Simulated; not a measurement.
Runs of the program on SiC (Moissanite 3C). Symmetry: F-43m, No. 216, cubic system. Conventional cell: a = 4.358 Å, b = 4.358 Å, c = 4.358 Å, α = 90.00°, β = 90.00°, γ = 90.00°. Around Si (site symmetry -43m) lie 4 C at 1.89 Å. C (site symmetry -43m) has 4 Si at 1.89 Å as nearest neighbours.

| task | level | cell | k mesh | cutoff (eV) | gap on the mesh (eV) | pressure (GPa) |
| --- | --- | --- | --- | --- | --- | --- |
| relaxation of cell and atoms | PBEsol+D4 | relaxed | 10 × 10 × 10 | - | 1.23 | 0.0 |
| band structure | RPBE | as given | 10 × 10 × 10 | 348 | (b) | 6.5 |
| band structure | LDA | as given | 10 × 10 × 10 | 350 | 1.32 | -4.4 |
| elastic constants | LDA | as given | 7 × 7 × 7 | 375 | (a) | -4.4 |

Alike in all rows: potentials or basis all-electron LAPW, scalar-relativistic; no spin polarisation; smearing fermi-dirac 0.05 eV; basis error allowed 0.001 eV/atom.

Task: Estimate the missing entries.

Result: (a) 1.55; (b) 1.37.

Caveats: the cell is more than 3 GPa from zero pressure, which shifts response properties (some runs); an odd mesh through Γ misses points on the zone boundary, where band edges often lie (some runs).

Runs at the PBE level aren't shown here.

Wall-clock times with 2 atoms in the input: RPBE band structure, 6.6 s; LDA band structure, 7.8 s; PBEsol+D4 cell relaxation, 14 s; LDA elastic-constant run, 42 s. They ran on one thread of Intel Xeon Platinum 8375C (Ice Lake). The times give a sense of scale, and aren't a controlled comparison. The hosts were shared, so the times are rough. The program was a development build.
